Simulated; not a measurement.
## Quadrupolar parameters in TiO at a changed volume

The cell is a structure deposited in the COD, relaxed with PBE at fixed cell and then changed (volume scaled by 1.02, ions relaxed).

Space group C2/m (No. 12); a = 9.4019, b = 4.1694, c = 5.8938 Å, β = 107.53°.

| site | Wyckoff | site symmetry | x | y | z |
| --- | --- | --- | --- | --- | --- |
| Ti1 | 2c | 2/m | 0.0000 | 0.0000 | 0.5000 |
| Ti2 | 4i | m | 0.3383 | 0.0000 | 0.1739 |
| Ti4 | 4i | m | 0.3520 | 0.0000 | 0.6757 |
| O6 | 4i | m | 0.1725 | 0.0000 | 0.3463 |
| O8 | 4i | m | 0.1738 | 0.0000 | 0.8305 |
| O10 | 2b | 2/m | 0.5000 | 0.0000 | 0.0000 |

One atom of each set is listed; the run and its k-mesh use a cell of 10 atoms with edges of 5.14, 5.14, 5.89 Å.

Computed with an electronic-structure code: DFT, PBE, plane waves and PAW, scalar-relativistic, collinear spin, 420 eV cutoff, Γ-centred 10×10×7 k-points, Fermi–Dirac smearing 0.05 eV. Start moments as typed (μB): 2 on each Ti, none on the rest.

V_zz is the principal component of the electric field gradient with the largest magnitude, η = (V_xx − V_yy)/V_zz and C_Q = eQV_zz/h. ν_Q = 3|C_Q|/[2I(2I − 1)].

⁴⁷Ti: I = 5/2, Q = 302.0 mb; 17O: I = 5/2, Q = -25.58 mb. Q values from Pyykkö, Mol. Phys. 116, 1328 (2018).

Task: What field gradients does the calculation give at each kind of site?

Result: 

```tsv
site	atoms	first shell	C_Q (MHz)	η	ν_Q (MHz)
Ti1	1	4 O at 2.08–2.13 Å	-52.2	0.45	7.83
Ti2	2	5 O at 2.07–2.15 Å	-18.5	0.15	2.77
Ti4	2	5 O at 2.00–2.16 Å	-27.1	0.40	4.06
O6	2	5 Ti at 2.08–2.16 Å	-0.871	0.64	0.131
O8	2	5 Ti at 2.09–2.15 Å	-0.560	0.32	0.084
O10	1	4 Ti at 2.00–2.07 Å	1.79	0.47	0.269
```

The run finds no gap above 0.1 eV (a metal, or nearly one), so the gradients can move by 10 % or more with the k-mesh. Semilocal functionals can leave a metal where correlation in the d or f shell opens a gap in the real compound, and that would change the values at and beside Ti. The start moments die out, and the run ends without spin.

The relaxation (3 steps) took 98 s of wall time (6.1 min of CPU time) and 2.3 GiB at its peak, on 4 threads of Intel Xeon 6975P-C (Granite Rapids) (x86_64; 16 cores open to the job, memory cap 8.0 GiB, no GPU), a shared host with a load of 0.5 a core.
